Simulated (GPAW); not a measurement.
Crystal: PbO (Litharge).

```
Pb O
1.0
     3.99000    0.00000    0.00000
     0.00000    3.99000    0.00000
     0.00000    0.00000    5.01000
Pb O
2 2
Direct
  0.50000 0.00000 0.76000
  0.00000 0.50000 0.24000
  0.50000 0.50000 0.00000
  0.00000 0.00000 0.00000
```

Base run:

| Property | Result |
| --- | --- |
| Program | GPAW 26.7.0 |
| Functional | PBEsol |
| Potentials or basis | PAW data sets generated in the run's folder for this functional |
| Cutoff | 650 eV |
| Basis | pw |
| k mesh | 6 × 6 × 5 |
| Occupations | fermi-dirac, width 0.05 eV |
| Spin | no spin polarisation |

Its results: band gap on the k mesh 1.07 eV, indirect (least direct gap 2.07 eV); pressure -2.7 GPa; largest force 0.395 eV/Å.

Problem. The run is repeated on the same cell with these changes: functional from PBEsol to LDA; potentials or basis from PAW data sets generated in the run's folder for this functional to the program's PAW data sets (release 1.2.1) made for this functional; cutoff from 650 eV to 600 eV. What comes out?

Solution. Band gap on the k mesh 1.10 eV, indirect (least direct gap 2.07 eV); pressure -6.6 GPa; largest force 0.668 eV/Å.

Caveats: the cutoff is short for stress and forces, so pressures can be off by a GPa or more; spin-orbit coupling is left out, which as a rule narrows the gap of such compounds by several tenths of an eV; an odd mesh through Γ misses points on the zone boundary, where band edges often lie.

Wall time of the runs with 4 atoms in the input: LDA single point, 27 s on one thread of Intel Xeon 6975P-C (Granite Rapids); PBEsol single point, 91 s on one thread of AMD EPYC 7R43 (Zen 3). The times give a sense of scale, and aren't a controlled comparison. The hosts were shared with other jobs, which can slow a run.
